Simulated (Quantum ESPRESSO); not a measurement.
CSO:

```
CELL_PARAMETERS angstrom
3.29399 1.90179 2.02352
-3.29399 1.90179 2.02352
0.00000 -3.80357 2.02352
ATOMIC_POSITIONS crystal
S 0.54100 0.54100 0.54100
O 0.99149 0.99149 0.99149
C 0.79770 0.79770 0.79770
```

The cell comes from a database or a generator and needn't be the stable form of this composition.

Base run:

* Program: Quantum ESPRESSO 7.5
* Functional: LDA
* Potentials or basis: GBRV 1.5 LDA
* Cutoff: 612 eV
* Density cutoff: 4898 eV
* k mesh: 7 × 7 × 7
* Occupations: fermi-dirac, width 0.05 eV
* Spin: no spin polarisation

Its results: band gap on the k mesh 4.79 eV, indirect (least direct gap 4.93 eV); pressure -2.2 GPa; largest force 1.101 eV/Å.

Problem. The run is repeated on the same cell with these changes: functional from LDA to PBEsol; potentials or basis from GBRV 1.5 LDA to GBRV 1.5 PBEsol. What comes out?

Solution. Band gap on the k mesh 4.91 eV, indirect (least direct gap 5.04 eV); pressure -0.5 GPa; largest force 0.640 eV/Å.

Caveats: forces of over 1 eV/Å show positions far from the minimum, so gaps and moduli don't describe the material at rest (some runs).

Wall time of the runs with 3 atoms in the input: PBEsol band structure, 32 s; LDA band structure, 33 s. They ran on 2 MPI ranks of Arm Neoverse V2. The times give a sense of scale, and aren't a controlled comparison. The hosts were shared with other jobs, which can slow a run.
